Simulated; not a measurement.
Theory: DFT PBE, scalar-relativistic, plane waves, PAW. Cutoff 420 eV, Γ-centred meshes of about 0.25 Å⁻¹ or finer for metals and 0.3 Å⁻¹ for insulators (2π included), Gaussian smearing. No spin polarisation. Cell and atoms relax within the symmetry of the start, first on a coarse mesh.

One candidate of a structure search for CaZn₂P₂ was a random cell (R-3m), with a guessed size:

```cif
data_structure
_symmetry_space_group_name_H-M 'R-3m:H'
_symmetry_Int_Tables_number 166
_cell_length_a 4.4461
_cell_length_b 4.4461
_cell_length_c 16.6377
_cell_angle_alpha 90.000
_cell_angle_beta 90.000
_cell_angle_gamma 120.000
_cell_volume 284.83
loop_
_atom_site_label
_atom_site_type_symbol
_atom_site_symmetry_multiplicity
_atom_site_Wyckoff_symbol
_atom_site_fract_x
_atom_site_fract_y
_atom_site_fract_z
_atom_site_occupancy
Ca1 Ca 3 b 0.66667 0.33333 0.83333 1
Zn1 Zn 6 c 0.00000 0.00000 0.68141 1
P1 P 6 c 0.00000 0.00000 0.78270 1
```

Task: Where does the relaxation end?

Result: It goes from R-3m at 19.0 Å³/atom to R-3m at 20.0 Å³/atom. Conventional cell: a = 3.978 Å, c = 21.931 Å. Around Ca lie 2 Zn at 2.87 Å and 6 P at 3.01 Å; Zn has 4 P at 2.48–2.50 Å, 3 Zn at 2.79 Å and 1 Ca at 2.87 Å; P is surrounded by 4 Zn at 2.48–2.50 Å and 3 Ca at 3.01 Å.

```cif
data_structure
_symmetry_space_group_name_H-M 'P 1'
_symmetry_Int_Tables_number 1
_cell_length_a 7.6626
_cell_length_b 7.6626
_cell_length_c 7.6626
_cell_angle_alpha 30.091
_cell_angle_beta 30.091
_cell_angle_gamma 30.091
_cell_volume 100.19
loop_
_atom_site_label
_atom_site_type_symbol
_atom_site_fract_x
_atom_site_fract_y
_atom_site_fract_z
_atom_site_occupancy
Ca1 Ca 0.50000 0.50000 0.50000 1
Zn1 Zn 0.63074 0.63074 0.63074 1
Zn2 Zn 0.36926 0.36926 0.36926 1
P1 P 0.74480 0.74480 0.74480 1
P2 P 0.25520 0.25520 0.25520 1
```

Task: Compare it with the best structure found for CaZn₂P₂ at this level.

Result: It lies 108 meV/atom above the lowest cell, into which a cell as deposited in COD also relaxes. Space group P-3m1 (No. 164), trigonal, a = 4.042 Å, c = 6.836 Å. Around Ca lie 6 P at 2.94 Å and 6 Zn at 3.42 Å; Zn has 4 P at 2.44–2.54 Å, 3 Zn at 2.96 Å and 3 Ca at 3.42 Å; P has 4 Zn at 2.44–2.54 Å and 3 Ca at 2.94 Å. Counting P atoms around Ca and Zn (those within 1.25 times the shortest such distance or 1.15 times the sum of covalent radii, 1.27 where that leaves under three), the guess's end and the lowest cell both have Ca 6, Zn 4. The lowest cell has 19.3 Å³/atom and a gap of 0.87 eV on its mesh, against a gap of 0.19 eV for the guess's end.

Kohn–Sham gaps at this level usually fall short of measured ones. Small gaps are read on the mesh alone, and bands can cross between its points. The guess's end is held by its symmetry and can be a saddle point. Forms with larger cells weren't tried and may lie lower. Some candidate types were left out of the draw beforehand, so a known form may be missing.

Time and hardware: 4 of the runs behind this (PBE cell relaxation; inputs of 5 atoms) needed 20 to 73 s of wall time each, on one thread of Intel Xeon 6975P-C (Granite Rapids). Launch command: `dft run input.yaml --threads 1 --pin off --max-ram 2560MiB --backend cpu --events-out ev --progress --plain --runs-dir out`. The hosts were shared, and the program was a development build.
